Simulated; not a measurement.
## SiNi (Pnma), an elastic constant from a strain scan

All numbers below come from an electronic-structure code, DFT PBEsol, scalar-relativistic, plane waves, PAW. Settings: plane waves to 420 eV, k-mesh 8×12×8 (Γ-centred), Gaussian smearing 0.15 eV. No spin polarisation. A magnetic state may lie lower. Energies are free energies at this smearing, counted from the undisturbed cell; pressure is positive in compression.

The undisturbed cell (relaxed at this level):

```
Si Ni
1.0
     5.08783    0.00000    0.00000
     0.00000    3.35777    0.00000
     0.00000    0.00000    5.52783
Si Ni
4 4
Direct
  0.32143 0.75000 0.08656
  0.17857 0.25000 0.58656
  0.82143 0.75000 0.41344
  0.67857 0.25000 0.91344
  0.00930 0.25000 0.18739
  0.49070 0.75000 0.68739
  0.50930 0.25000 0.31261
  0.99070 0.75000 0.81261
```

The cell is strained by ε times the Voigt pattern (0, 1, 0, 0, 0, 0) (xx, yy, zz, yz, xz, xy; engineering shear) with fractional coordinates fixed. The cell holds 8 atoms in V0 = 94.44 Å³. The stress column is τ = (1/V0) dE/dε, got from the stress tensor σ (compression positive) at each point as −det(1 + εP) σ : P(1 + εP)⁻¹, with P the pattern as a tensor.

| ε | ΔE (meV/atom) | τ (GPa) |
| --- | --- | --- |
| -0.0200 | 4.586 | -6.142 |
| -0.0150 | 2.604 | -4.620 |
| -0.0100 | 1.181 | -3.104 |
| -0.0050 | 0.316 | -1.602 |
| 0.0000 | 0.000 | -0.122 |
| 0.0050 | 0.224 | 1.328 |
| 0.0100 | 0.976 | 2.745 |
| 0.0150 | 2.242 | 4.127 |
| 0.0175 | 3.065 | 4.805 |
| 0.0200 | ? | ? |

Task: Which combination of elastic constants does this scan measure, and how large is it?

Result: For small ε, τ = τ0 + Kε with K = pᵀCp, which for this pattern is C22 in the Cartesian frame shown. The parabola through τ at ε = -0.0050, 0 and 0.0050 has slope K = 293 GPa at zero. The energies per cell, E = NΔE, of the same two points give K = 2[E(ε₊)/ε₊ − E(ε₋)/ε₋]/[(ε₊ − ε₋)V0] = 293 GPa, in agreement. These are clamped-ion values.

Task: Predict the withheld row at ε = 0.0200 from the harmonic law, and compare.

Result: ΔE = V0(τ0 ε + Kε²/2)/N = 4.138 meV/atom and τ = 5.74 GPa. The calculation gives 4.013 meV/atom and 5.47 GPa, a miss of 3.0 % of the harmonic energy, so the harmonic law still holds here.

Forces appear on the atoms along this scan, and letting them relax would lower the energy and soften the response. In a metal these slopes depend on the k mesh and the smearing.

Cost: 10 runs of about 10 core-minutes in all, on Intel Xeon Platinum 8259CL (Skylake/Cascade Lake) (shared hosts).